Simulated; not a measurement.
# LiBeSb: the gap under pressure

LiBeSb, P6_3mc, a = 4.165 Å, c = 6.771 Å. The structure is a COD entry; whether it is the stable form wasn't checked. The program: PBE, PAW, 420 eV, Γ-centred 9×9×4 mesh on 6 atoms, Gaussian smearing 0.02 eV; no spin polarisation. Cell and atoms are relaxed at each pressure, and no other structure is tried, so the rows at high pressure may lie past a change of phase. The gap is sought over the whole zone. The pressures are the targets, met within 0.03 GPa.

```
P (GPa) gap y (eV)
   -3.0           ?
    0.0       0.894
    3.0       0.846
    8.0       0.781
   15.0       0.692
   30.0       0.508
   60.0       0.140
```

Fit y = E0 + αP + βP² to the other rows and predict the missing gap.

Least squares on the rows shown. y = 0.8885 − 0.01314 P + 1.127×10⁻⁵ P². So α = -13.1 meV/GPa, but the rows at 0 and 3 GPa alone give -16 meV/GPa, so the parabola doesn't give the slope at zero pressure. With a term in P³ added, the coefficient of P becomes -0.01441, 10 % more, which shows how far this figure hangs on the form. At P = -3.0 the fit asked for gives 0.928 eV. The run gave 0.933 eV, so the fit is 0.005 eV too low, within twice the rms miss on the fitted rows (0.003 eV). Note that among the fitted rows a band edge sits at another point of the zone at 60 GPa than at zero pressure, so one curve spans more than one gap.

Spin-orbit coupling is left out, which matters for the bands of heavy elements. The mesh isn't the same in all rows (9×9×4, 9×9×6, 12×12×6). Semilocal functionals give gaps under the measured ones; changes of the gap mostly carry over better.

Run times: 13 of the runs behind this (inputs of 6 atoms) took 14 to 78 s of wall time each (median 24 s), on one thread of Intel Xeon 6975P-C (Granite Rapids), where recorded. Among them: PBE cell relaxation, 26 s. Some hosts were shared with other jobs. The program was a development build.
